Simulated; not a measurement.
Run this with the Python package of the program (0.2.0) and show what comes out.

The script, `ycr2si2c.py`:
```python
'''What the engine would do for YCr2Si2C, without solving.'''

import dft as az

K_SPACING = 0.32
XC = 'lda'
FILLING = 'cold'


def main() -> None:
    xtal = (
        az.Lattice.from_parameters(3.965421, 3.965421, 5.256871, alpha=90.0, beta=90.0, gamma=90.0)
        .atom('Y', [0.0, 0.0, 0.5])
        .atom('Cr', [0.0, 0.5, 0.0], moment=2.1)
        .atom('Cr', [0.5, 0.0, 0.0], moment=-2.1)
        .atom('Si', [0.5, 0.5, 0.271013])
        .atom('Si', [0.5, 0.5, 0.728987])
        .atom('C', [0.0, 0.0, 0.0])
    )

    job = (
        xtal.calculation()
        .kpoints(spacing=K_SPACING)
        .functional(XC)
        .occupations(FILLING)
        .spin('collinear')
        .pseudopotentials('paw')
    )
    session = job.session()
    print('features:', ', '.join(session.active_features))
    print('SCF threshold (eV):', session.dr2_threshold)
    planned = session.plan(dry_run=True)
    told = planned.describe()
    for name in ('ecut_ev', 'ecutrho_ev', 'n_bands', 'nominal_top_band', 'n_pw_range', 'fft_dense', 'fft_smooth', 'n_sym_ops', 'cell_volume_ang3'):
        print(f'{name:18s} {told[name]}')
    for notice in planned.prep()['deck_notices']:
        print('resolved:', notice['kind'])


if __name__ == '__main__':
    main()
```

```console
$ python ycr2si2c.py
DeckWarning: basis.ecutwfc = 420 eV, auto-derived from the records' recommended cutoffs: set by Y (normal level)
features: AnyPaw, Paw, LdaXc, FractionalOccupations, ColdSmearing, CollinearSpin
SCF threshold (eV): 1e-07
ecut_ev            420.0
ecutrho_ev         1680.0
n_bands            34
nominal_top_band   26
n_pw_range         [1605, 1634]
fft_dense          [27, 27, 36]
fft_smooth         [27, 27, 36]
n_sym_ops          8
cell_volume_ang3   82.6620029402477
resolved: cutoff_auto_derived
resolved: cutoff_auto_derived
resolved: n_bands_auto_derived
resolved: mixing_algorithm_auto_resolved
resolved: check_enabled
```
(Warnings from the package without file and line.)

The structure comes from a database and needn't be a stable phase.

Run time: the run behind this (6 atoms in its input) took 0.8 s on one thread of Arm Neoverse V1. The host was shared, and the program was a development build.
